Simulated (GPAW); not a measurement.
The system is SiO2.

```
Si O
1.0
     5.28392    0.00000    0.00000
    -0.69844    5.23756    0.00000
    -0.69844   -0.79776    5.17645
Si O
3 6
Cartesian
  0.6533 2.0478 3.7046
  1.9435 3.5215 1.4718
  3.2337 1.0903 2.5882
  1.2968 3.4907 0.0000
  3.2887 -0.2661 1.7264
  4.5855 1.2151 3.4500
  3.0832 2.3719 1.6021
  1.9435 1.0701 3.5744
  0.8038 3.2177 2.5882
```

The cell comes from a database or a generator and needn't be the stable form of this composition.

| Item | Value |
| --- | --- |
| Program | GPAW 26.7.0 |
| Task | relaxation of cell and atoms |
| Functional | revPBE |
| Dispersion | D3 |
| Potentials or basis | the program's PAW data sets (release 1.2.1) made for this functional |
| Cutoff | 800 eV |
| Basis | pw |
| k mesh | 3 × 3 × 3 |
| Occupations | fermi-dirac, width 0.05 eV |
| Spin | no spin polarisation |

At the start: pressure 7.0 GPa; volume 15.92 Å³/atom.

Task: Where does the relaxation end?

Result: Over 11 steps the energy falls by 18.1 meV/atom and the volume is 16.34 Å³/atom (+2.7 %); space group R32 (No. 155, to 0.05 Å).

Step by step:
```csv
step,energy change (eV),largest force (eV/Å),pressure (GPa),volume (Å³)
1,0.0000,0.9126,7.04,143.26
2,-0.0665,0.6172,5.50,143.74
3,-0.1427,0.1497,1.57,145.09
4,-0.1465,0.1742,1.22,145.30
5,-0.1572,0.1223,0.22,146.11
6,-0.1589,0.0580,0.17,146.29
7,-0.1596,0.0567,0.27,146.35
8,-0.1601,0.0506,0.33,146.41
9,-0.1613,0.0841,0.35,146.62
10,-0.1626,0.0755,0.24,146.90
11,-0.1632,0.0325,0.05,147.10
```

Final structure:
```
Si O
1.0
     5.32698    0.01222    0.01425
    -0.69201    5.28185    0.01425
    -0.69201   -0.79042    5.22239
Si O
3 6
Direct
  0.28373 0.50000 0.71627
  0.50000 0.71627 0.28373
  0.71627 0.28373 0.50000
  0.32883 0.67117 0.00000
  0.67117 0.00000 0.32883
  0.00000 0.32883 0.67117
  0.69419 0.50000 0.30581
  0.50000 0.30581 0.69419
  0.30581 0.69419 0.50000
```

Caveat: the k mesh is coarse; the real-space grid changes only in steps as the cell moves.

The revPBE+D3 cell relaxation behind this (9 atoms in its input) took 5.4 min of wall time on one thread of Arm Neoverse V2. The host was shared with other jobs.
